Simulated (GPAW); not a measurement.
PtSe2 (Sudovikovite):

```
CELL_PARAMETERS angstrom
3.72400 0.00000 0.00000
-1.86200 3.22508 0.00000
0.00000 0.00000 5.06200
ATOMIC_POSITIONS crystal
Pt 0.00000 0.00000 0.00000
Se 0.66667 0.33333 0.75000
Se 0.33333 0.66667 0.25000
```

```yaml
Program: GPAW 26.7.0
Task: relaxation of cell and atoms
Functional: WC
Potentials_or_basis: PAW data sets generated in the run's folder for this functional
Cutoff: 600 eV
Basis: pw
k_mesh: 6 × 6 × 4
Occupations: fermi-dirac, width 0.05 eV
Spin: no spin polarisation
```

At the start: pressure 2.8 GPa; volume 20.27 Å³/atom.

**Question.** Where does the relaxation end?

**Answer.** Over 21 steps the energy falls by 10.3 meV/atom and the volume is 19.95 Å³/atom (-1.6 %); space group P-3m1 (No. 164, to 0.05 Å).

Step by step:
| step | energy change (eV) | largest force (eV/Å) | pressure (GPa) | volume (Å³) |
| --- | --- | --- | --- | --- |
| 1 | 0.0000 | 0.4451 | 2.80 | 60.80 |
| 2 | -0.0071 | 0.3507 | 2.00 | 61.01 |
| 3 | -0.0149 | 0.1897 | 0.65 | 61.38 |
| 4 | -0.0173 | 0.0066 | -0.86 | 61.79 |
| 5 | -0.0174 | 0.0098 | -0.83 | 61.78 |
| 6 | -0.0176 | 0.0160 | -0.77 | 61.74 |
| 7 | -0.0179 | 0.0247 | -0.69 | 61.70 |
| 8 | -0.0183 | 0.0354 | -0.58 | 61.63 |
| 9 | -0.0187 | 0.0471 | -0.47 | 61.56 |
| 10 | -0.0192 | 0.0587 | -0.35 | 61.48 |
| 11 | -0.0196 | 0.0690 | -0.24 | 61.40 |
| 12 | -0.0202 | 0.0775 | -0.14 | 61.31 |
| 13 | -0.0209 | 0.0824 | -0.06 | 61.21 |
| 14 | -0.0218 | 0.0816 | -0.03 | 61.11 |
| 15 | -0.0229 | 0.0732 | -0.04 | 61.00 |
| 16 | -0.0242 | 0.0567 | -0.11 | 60.90 |
| 17 | -0.0257 | 0.0337 | -0.21 | 60.78 |
| 18 | -0.0272 | 0.0095 | -0.31 | 60.63 |
| 19 | -0.0287 | 0.0074 | -0.32 | 60.44 |
| 20 | -0.0301 | 0.0099 | -0.19 | 60.17 |
| 21 | -0.0310 | 0.0018 | 0.07 | 59.84 |

Final structure:
```xyz
3
Lattice="3.7556 0.0000 0.0000 -1.8778 3.2524 0.0000 0.0000 0.0000 4.8994" Properties=species:S:1:pos:R:3 pbc="T T T"
Pt    0.0000    0.0000    0.0000
Se    1.8778    1.0841    3.6171
Se    0.0000    2.1683    1.2823
```

Caveat: the real-space grid changes only in steps as the cell moves.

Cost: the WC cell relaxation behind this (3 atoms in its input) took 9.7 min of wall time on one thread of Arm Neoverse V1. The host was shared, so the time is rough.
